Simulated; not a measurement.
**GaNi₃: from a guess to a relaxed structure**

These are results of DFT PBE, scalar-relativistic, plane waves, PAW, not measurements. Cutoff 420 eV, Gaussian smearing, Γ-centred meshes. Cell and atoms relax first on a coarse mesh and then on a finer one. In between, the cell is made exact in the group found at 0.06 Å. In metals the finer mesh still leaves noise of several meV/atom or more. The steps can't lower the symmetry of their start. Collinear spin, starting moments Ni 2.0 (×3) μB.

The guess for GaNi₃ was made by a generator: random cell by space group and Wyckoff sites (P-6m2, No. 187). The dimensions are guesses.

```
CELL_PARAMETERS angstrom
3.63717 0.00000 0.00000
-1.81859 3.14988 0.00000
0.00000 0.00000 4.66964
ATOMIC_POSITIONS crystal
Ga 0.66667 0.33333 0.00000
Ni 0.00000 0.00000 0.00000
Ni 0.00000 0.00000 0.50000
Ni 0.33333 0.66667 0.50000
```

The zero of energy is the elements' standard structures at the same level; no fitted shifts are applied.

Q: Where does the relaxation end?

A: The symmetry stays P-6m2 (No. 187). The volume per atom grows by 13.3 %, from 13.4 to 15.2 Å³. The shortest distance goes from 2.10 Å (Ga–Ni and Ni–Ni) to 2.21 Å (Ni–Ni). The ratio c/a of the conventional cell changes by a factor of 0.87. The energy falls by about 0.27 eV/atom (the start's value is from the coarse mesh). Conventional cell: a = 3.976 Å, c = 4.428 Å. Ga is surrounded by 3 Ni at 2.30 Å; Ni on its first site has 2 Ni at 2.21 Å and 3 Ga at 2.30 Å; around Ni on its second site lie 5 Ni at 2.21–2.30 Å; Ni on its third site has 3 Ni at 2.30 Å.

```
Ga Ni
1.0
     3.97579    0.00000    0.00000
    -1.98789    3.44313    0.00000
     0.00000    0.00000    4.42769
Ga Ni
1 3
Direct
  0.66667 0.33333 0.00000
  0.00000 0.00000 0.00000
  0.00000 0.00000 0.50000
  0.33333 0.66667 0.50000
```

Q: How does it come out in energy, and is it a metal?

A: The energy over the elements is +0.54 eV/atom, the gap on the 12×12×10 mesh of the 4-atom cell is 0 eV (a metal) and the net moment per atom is 0.31 μB. The moment by site is Ni 0.1, 0.6 (×2) μB.

It can't be a ground state, since the elements alone are lower.

The last run used collinear spin and Gaussian smearing of 0.10 eV. The magnetic state reached may not be the lowest. Symmetry constrained the relaxation, so the result can be a saddle point. Another cell of GaNi3 relaxed alike, in Pm-3m (a Materials Project cell), lies 0.82 eV/atom lower, so this cell isn't the stable form at this level. Site moments count only spheres around the atoms; the net moment includes the space between them.

Wall-clock times with 4 atoms in the input, where recorded: PBE single point, 22 s; PBE cell relaxation (3 runs), 3.3 to 9.8 min each. They ran on one thread of Intel Xeon Platinum 8259CL (Skylake/Cascade Lake). Launch command: `dft run input.yaml --threads 1 --pin off --max-ram 2560MiB --backend cpu --events-out ev --progress --plain --runs-dir out`. Each time covers all that its run computed. The hosts were shared with other jobs. The program was a development build.
